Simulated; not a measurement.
## Sb₂S₃: do the settings matter for the field gradients?

This input was run with an electronic-structure code:

```yaml
crystal:
  lattice:
    - [11.311, 0.0, 0.0]
    - [0.0, 3.8389, 0.0]
    - [0.0, 0.0, 11.223]
  atoms:
    - { symbol: Sb, position: [0.47061, 0.25, 0.32595] }
    - { symbol: Sb, position: [0.02939, 0.75, 0.82595] }
    - { symbol: Sb, position: [0.97061, 0.25, 0.17405] }
    - { symbol: Sb, position: [0.52939, 0.75, 0.67405] }
    - { symbol: Sb, position: [0.35059, 0.75, 0.03602] }
    - { symbol: Sb, position: [0.14941, 0.25, 0.53602] }
    - { symbol: Sb, position: [0.85059, 0.75, 0.46398] }
    - { symbol: Sb, position: [0.64941, 0.25, 0.96398] }
    - { symbol: S, position: [0.29214, 0.25, 0.19181] }
    - { symbol: S, position: [0.20786, 0.75, 0.69181] }
    - { symbol: S, position: [0.79214, 0.25, 0.30819] }
    - { symbol: S, position: [0.70786, 0.75, 0.80819] }
    - { symbol: S, position: [0.5498, 0.75, 0.123] }
    - { symbol: S, position: [0.9502, 0.25, 0.623] }
    - { symbol: S, position: [0.0498, 0.75, 0.377] }
    - { symbol: S, position: [0.4502, 0.25, 0.877] }
    - { symbol: S, position: [0.3751, 0.75, 0.4389] }
    - { symbol: S, position: [0.1249, 0.25, 0.9389] }
    - { symbol: S, position: [0.8751, 0.75, 0.0611] }
    - { symbol: S, position: [0.6249, 0.25, 0.5611] }
kpoints:
  mp_grid: { grid: [3, 6, 4] }
scf:
  occupations: { method: fermi_dirac, width: 0.02 }
  max_iter: 80
hamiltonian:
  xc: pbe
  pseudopotentials: { kind: paw }
output:
  forces: true
  stress: true
  populations: true
  efg:
    quadrupole_moments_barn: { Sb: -0.543, S: -0.0694 }
    contact_densities: true
```

```sh
dft run input.yaml --threads 1 --pin off --max-ram 3072MiB --backend cpu --events-out ev --progress --plain --runs-dir out
```

It converged. Of its output the block on the nuclei alone is shown, without the SCF iterations, energies, forces and stress (one atom of each set):

```
--- PAW observables at the nuclei: V_zz in 10²¹ V/m², potentials from the cell's mean, atoms counted from 1 ---
  atom   1  Sb V_zz =   -15.971379   η = 0.3627   by run symmetry: allowed   C_q = +209.6991 MHz
            electrostatic potential = -8406.275217 V   contact ρ = 1350175.835197 e/Å³
  atom   5  Sb V_zz =   -20.152010   η = 0.0280   by run symmetry: allowed   C_q = +264.5895 MHz
            electrostatic potential = -8406.303481 V   contact ρ = 1350181.881739 e/Å³
  atom   9  S  V_zz =    +4.951197   η = 0.7867   by run symmetry: allowed   C_q = -8.3085 MHz
            electrostatic potential = -1634.285092 V   contact ρ = 19771.948553 e/Å³
  atom  13  S  V_zz =    +6.709760   η = 0.7831   by run symmetry: allowed   C_q = -11.2595 MHz
            electrostatic potential = -1634.363148 V   contact ρ = 19771.422693 e/Å³
  atom  17  S  V_zz =   -13.286992   η = 0.4118   by run symmetry: allowed   C_q = +22.2967 MHz
            electrostatic potential = -1634.407074 V   contact ρ = 19771.279331 e/Å³
```

Q: Can these gradients be trusted, and how do they compare with a run on standard settings?

A: They agree with the standard run. Against the standard input the change is `kpoints.mp_grid.grid`: [3, 7, 3] → [3, 6, 4]; `scf.max_iter`: not typed → 80. A site carries the number of its first atom; V_zz in 10²¹ V/m².

| site | V_zz standard | η standard | V_zz here | η here |
| --- | --- | --- | --- | --- |
| Sb1 | -15.98 | 0.36 | -15.97 | 0.36 |
| Sb5 | -20.2 | 0.02 | -20.2 | 0.03 |
| S9 | 4.93 | 0.80 | 4.95 | 0.79 |
| S13 | 6.71 | 0.77 | 6.71 | 0.78 |
| S17 | -13.28 | 0.41 | -13.29 | 0.41 |

No V_zz moves by more than 0.03. SCF iterations: 8 and 8.

On the reference run: The largest force is 0.3 eV/Å, so the atoms aren't at the calculated equilibrium and relaxing them would move these values. Without spin–orbit coupling (the program notes it for Sb) the gradients can shift by some per cent, and by up to a factor of two, as the program warns. With these PAW files V_zz is typically within 2 to 3 % of all-electron values, but misses above 10 % occur on Sb.

Of two timed runs behind this (inputs of 20 atoms), the shorter took 74 s of wall time and the longer 1.8 min, on one thread of Arm Neoverse V2. The hosts were shared, and the program was a development build.
